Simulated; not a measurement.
**CoSn2: convergence and cost**

The task here is to estimate one member of a computed series from the others.

Program: an electronic-structure code. Level of theory: DFT PBEsol, scalar-relativistic, plane waves, PAW for the base; runs at other levels say so in their headings and inputs. These are calculated values, not measurements.

1 further run of the same task is left out (set aside as unsound or not needed).

## The starting structure

Symmetry: I4/mcm, No. 140, tetragonal system. The conventional cell has a = 6.365 Å, b = 6.365 Å, c = 5.457 Å, α = 90.00°, β = 90.00°, γ = 90.00°. Co (site symmetry 422) has 2 Co at 2.73 Å and 8 Sn at 2.76 Å as nearest neighbours. Sn (site symmetry m2m) is surrounded by 4 Co at 2.76 Å and 1 Sn at 2.84 Å.

Coordinates:

```xyz
6
Lattice="-3.1825 3.1825 2.7285 3.1825 -3.1825 2.7285 3.1825 3.1825 -2.7285" Properties=species:S:1:pos:R:3 pbc="T T T"
Co    0.0000    0.0000    1.3642
Co    0.0000    0.0000    4.0927
Sn    1.0057    4.1882    0.0000
Sn    2.1768    1.0057    0.0000
Sn    2.1768   -1.0057    2.7285
Sn    1.0057    2.1768    2.7285
```

The structure comes from the Crystallography Open Database; it is used as listed.

## The base input

File input.yaml:

```yaml
crystal:
  lattice:
    - [-3.1825, 3.1825, 2.7285]
    - [3.1825, -3.1825, 2.7285]
    - [3.1825, 3.1825, -2.7285]
  atoms:
    - { symbol: Co, position: [0.25, 0.25, 0.0] }
    - { symbol: Co, position: [0.75, 0.75, 0.0] }
    - { symbol: Sn, position: [0.658, 0.158, 0.816] }
    - { symbol: Sn, position: [0.158, 0.342, 0.5] }
    - { symbol: Sn, position: [0.342, 0.842, 0.184] }
    - { symbol: Sn, position: [0.842, 0.658, 0.5] }
basis:
  ecutwfc: 420
kpoints:
  mp_grid: { grid: [8, 8, 8] }
hamiltonian:
  xc: pbesol
scf:
  occupations: { method: gaussian, width: 0.1 }
output:
  forces: true
  stress: true
  eigenvalues: true
  populations: true
```

Its results, from an earlier run: -5664.2750 eV/atom at zero smearing, pressure -4.09 GPa, largest force 0.873 eV/Å, no gap on the mesh, in 7 SCF cycles and 29 s.

Set-up of the first run:

File input.yaml:

```yaml
crystal:
  lattice:
    - [-3.1825, 3.1825, 2.7285]
    - [3.1825, -3.1825, 2.7285]
    - [3.1825, 3.1825, -2.7285]
  atoms:
    - { symbol: Co, position: [0.25, 0.25, 0.0] }
    - { symbol: Co, position: [0.75, 0.75, 0.0] }
    - { symbol: Sn, position: [0.658, 0.158, 0.816] }
    - { symbol: Sn, position: [0.158, 0.342, 0.5] }
    - { symbol: Sn, position: [0.342, 0.842, 0.184] }
    - { symbol: Sn, position: [0.842, 0.658, 0.5] }
basis:
  ecutwfc: 420
kpoints:
  mp_grid: { grid: [8, 8, 8] }
hamiltonian:
  xc: lda
scf:
  occupations: { method: gaussian, width: 0.1 }
output:
  forces: true
  stress: true
  eigenvalues: true
relax:
  adjacent_minimum: "off"
  f_tol: 0.01
  max_steps: 60
  cell: { stress_tol: 0.05 }
```

Launch:

```sh
dft run input.yaml --threads 1 --pin off --max-ram 2560MiB --backend cpu --events-out ev --progress --plain --runs-dir out
```

Steps of the session up to this table: Relaxing with functional LDA; Relaxing with functional PBEsol; Relaxing with functional PBE; Relaxing with functional r2SCAN.

One table of the session follows, with a row left open; its other results are not shown here.

It belongs to the step «The sweep of the functional of a full relaxation side by side». 

| functional | a (Å) | c (Å) | volume (Å³/atom) |
| --- | --- | --- | --- |
| LDA | ? | ? | ? |
| PBEsol | 6.280 | 5.398 | 17.74 |
| PBE | 6.381 | 5.482 | 18.60 |
| r2SCAN | 6.313 | 5.425 | 18.02 |

Estimate the missing values for LDA.

The run gave: a (Å): 6.216; c (Å): 5.358; volume (Å³/atom): 17.25. In the column «a (Å)» it is the lowest.

Caveats from the session: The reported cell holds thermal expansion and zero-point motion, which these runs lack, so a slightly small volume is expected. The final runs have no spin polarisation, so no magnetic state was tried and one may lie lower.

Wall time of the runs with 6 atoms in the input, where recorded: PBEsol single point, 19 s; PBEsol cell relaxation, 2.5 min; LDA cell relaxation, 2.6 min; PBE cell relaxation, 2.7 min; r2SCAN cell relaxation, 6 min. They ran on one thread of Arm Neoverse V1 or Intel Xeon Platinum 8488C (Sapphire Rapids). This isn't a like-for-like benchmark. The hosts were shared, so the times are rough. The program was a development build.
